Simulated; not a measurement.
# Na3Ca: what symmetry allows forces and stress to be

```
Na Ca
1.0
     0.33881    4.43697    4.43697
     4.43697    0.33881    4.43697
     4.43697    4.43697    0.33881
Na Ca
3 1
Direct
  0.24956 0.24956 0.24956
  0.75196 0.75196 0.75196
  0.50479 0.50479 0.50479
  0.99368 0.99368 0.99368
```

All numbers below come from an electronic-structure code, DFT PBE, scalar-relativistic, plane waves, PAW.

Plane waves to 420 eV, a k mesh through Γ of 9×9×9 on the computed 4-atom cell and Gaussian smearing (0.10 eV); no spin polarisation.

This distorted cell has space group R3m, with 6 operations.

Without a calculation: in which directions can each atom feel a force?

A force must be left unchanged by every operation that keeps its atom in place, so it lies in the space that those operations leave fixed. Atoms that the group maps onto each other feel forces of one size.
| atom | site symmetry | operations at the site | equivalent to atom | allowed force (Cartesian) |
| --- | --- | --- | --- | --- |
| Na1 | 3m | 6 | 1 | along (0.58, 0.58, 0.58) |
| Na2 | 3m | 6 | 2 | along (0.58, 0.58, 0.58) |
| Na3 | 3m | 6 | 3 | along (0.58, 0.58, 0.58) |
| Ca4 | 3m | 6 | 4 | along (0.58, 0.58, 0.58) |

That leaves 4 independent force components of 12, tied by 1 condition that the forces sum to zero, so 3 remain. A relaxation in this cell that keeps the symmetry moves the atoms in these directions alone.

And the stress tensor?

It must be invariant under the point group, which leaves 2 independent components: xx = yy, xx = zz, yy = zz, yz = xz, yz = xy, xz = xy.

Do the computed values obey this?

Yes. Forces (eV/Å):
```
Na1 -0.066 -0.066 -0.066
Na2  0.023  0.023  0.023
Na3 -0.030 -0.030 -0.030
Ca4  0.073  0.073  0.073
```

Stress (GPa, compression positive, xx yy zz yz xz xy): 0.00 0.00 0.00 -0.46 -0.46 -0.46. The program imposes the same operations on density, forces and stress, so this confirms the analysis and is no independent test of the calculation.

The PBE single point behind this (4 atoms in its input) needed 24 s of wall time on one thread (processor not recorded). Command: `dft run input.yaml --threads 1 --pin off --max-ram 1331MiB --backend cpu --events-out ev --progress --plain --runs-dir out`. The program was a development build.
